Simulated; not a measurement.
Crystal: RbVF3.

```
Rb V F
1.0
     4.18200    0.00000    0.00000
     0.00000    4.18200    0.00000
     0.00000    0.00000    4.18200
Rb V F
1 1 3
Direct
  0.00000 0.00000 0.00000
  0.50000 0.50000 0.50000
  0.50000 0.00000 0.50000
  0.00000 0.50000 0.50000
  0.50000 0.50000 0.00000
```

Base run:

- Program: an electronic-structure code
- Functional: PBE
- Potentials or basis: built-in PAW
- Cutoff: 420 eV (not typed: the program's choice for these potentials)
- k mesh: 6 × 6 × 6
- Occupations: fermi-dirac, width 0.05 eV
- Spin: collinear spin, ferromagnetic start
- Starting moments: [0.0, 4.0, 0.0, 0.0, 0.0] μB
- Fixed moment: 4 μB

Its results: pressure 10.2 GPa; site moments Rb +0.02; V +2.44; F +0.20 μB.

Q: After a change of settings the same cell gave: pressure -0.1 GPa; site moments Rb +0.00; V +1.13; F +0.02 μB. Which change was it?
A. fixed moment from 4 μB to 3 μB; moments at the start from [0.0, 4.0, 0.0, 0.0, 0.0] to [0.0, 3.0, 0.0, 0.0, 0.0]
B. fixed moment from 4 μB to 1.5 μB; moments at the start from [0.0, 4.0, 0.0, 0.0, 0.0] to [0.0, 1.5, 0.0, 0.0, 0.0]
C. fixed moment from 4 μB to 2.5 μB; moments at the start from [0.0, 4.0, 0.0, 0.0, 0.0] to [0.0, 2.5, 0.0, 0.0, 0.0]

A: B.

Caveats: the total moment is fixed, so each spin has its own Fermi level; the thresholds are loose for stress.

Run times: 7 timed runs behind this (PBE single point; inputs of 5 atoms) took 2.9 to 3.9 s of wall time each (median 3.4 s), on 2 threads of AMD EPYC 7R43 (Zen 3). Launch command: `dft run input.yaml --threads 2 --pin off --max-ram 5632MiB --backend cpu --events-out ev --progress --plain --runs-dir out`. The hosts were shared with other jobs. The program was a development build.
